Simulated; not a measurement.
## Calculated Ba-135 NMR of the central transition for Ba3SrZn2W2O12

Cell: a computed structure from the Materials Project (it need not be an observed phase), atoms as given.

Space group R3m:H (No. 160); a = 5.8105, c = 28.4556 Å, γ = 120.00°.

```csv
site,Wyckoff,site symmetry,x,y,z
Ba1,3a,3m,0.0000,0.0000,0.8750
Ba2,3a,3m,0.0000,0.0000,0.1248
Ba3,3a,3m,0.0000,0.0000,0.6252
Sr,3a,3m,0.0000,0.0000,0.3750
Zn5,3a,3m,0.0000,0.0000,0.7499
Zn6,3a,3m,0.0000,0.0000,0.2502
W7,3a,3m,0.0000,0.0000,0.0004
W8,3a,3m,0.0000,0.0000,0.4996
O9,9b,.m,0.6521,0.8261,0.7066
O10,9b,.m,0.3179,0.1589,0.5396
O13,9b,.m,0.1584,0.3168,0.4596
O14,9b,.m,0.8267,0.6533,0.2942
```

One atom of each set is listed; the run and its k-mesh use a cell of 20 atoms with edges of 10.06, 10.06, 10.06 Å.

Level of theory: DFT, r2SCAN, plane waves and PAW, scalar-relativistic, 500 eV cutoff, Γ-centred 5×5×5 k-points, Fermi–Dirac smearing 0.02 eV.

Ba-135 has I = 3/2 and Q = 153.0 mb (Pyykkö 2018); at 21.1 T its Larmor frequency is ν₀ = 89.8 MHz (from the bare nuclear moment; shielding lowers the observed one by a per cent or two). Only the quadrupole interaction is simulated: positions count from each site's isotropic chemical shift, and J coupling is left out, as are shift anisotropy and dipolar coupling, which fast spinning averages.

Q: Give C_Q, η, the quadrupolar product P_Q = |C_Q|(1 + η²/3)^½, the second-order isotropic shift and the breadth of the pattern (fast magic-angle spinning) for each Ba site.

A: 

```csv
site,first shell,C_Q (MHz),η,P_Q (MHz),δ_QIS (ppm),breadth (kHz)
Ba1,12 O at 2.91–2.93 Å,3.67,0.00,3.67,-41.8,8.05
Ba2,12 O at 2.90–2.91 Å,-0.549,0.00,0.549,-0.934,0.180
Ba3,12 O at 2.90–2.91 Å,0.412,0.00,0.412,-0.526,0.101
```

δ_QIS = −(ν_Q²/30ν₀²)[I(I+1) − 3/4](1 + η²/3) × 10⁶ ppm with ν_Q = 3|C_Q|/[2I(2I−1)]; it falls as 1/B₀² in ppm, and the breadth as 1/B₀ in kHz.

An axis of threefold or higher order runs through Ba1, Ba2 and Ba3, so V_zz lies along it and η is zero.

At this cell the r2SCAN pressure is -8 GPa, so with r2SCAN the cell would shrink if it were relaxed. The entry's cell may itself be off. The largest force is 0.8 eV/Å, so the atoms aren't at the calculated equilibrium and relaxing them would move these values. Without spin–orbit coupling (the program notes it for Ba) the gradients can shift by some per cent, and by up to a factor of two, as the program warns.

Hardware: 1 thread of AMD EPYC 7R43 64-Core Processor (Zen 3) (x86_64; 48 cores open to the job, memory cap 2.5 GiB, no GPU), a shared host with a load of 0.5 a core. Wall time 3.2 min, CPU time 3.2 min, peak memory 1.4 GiB.
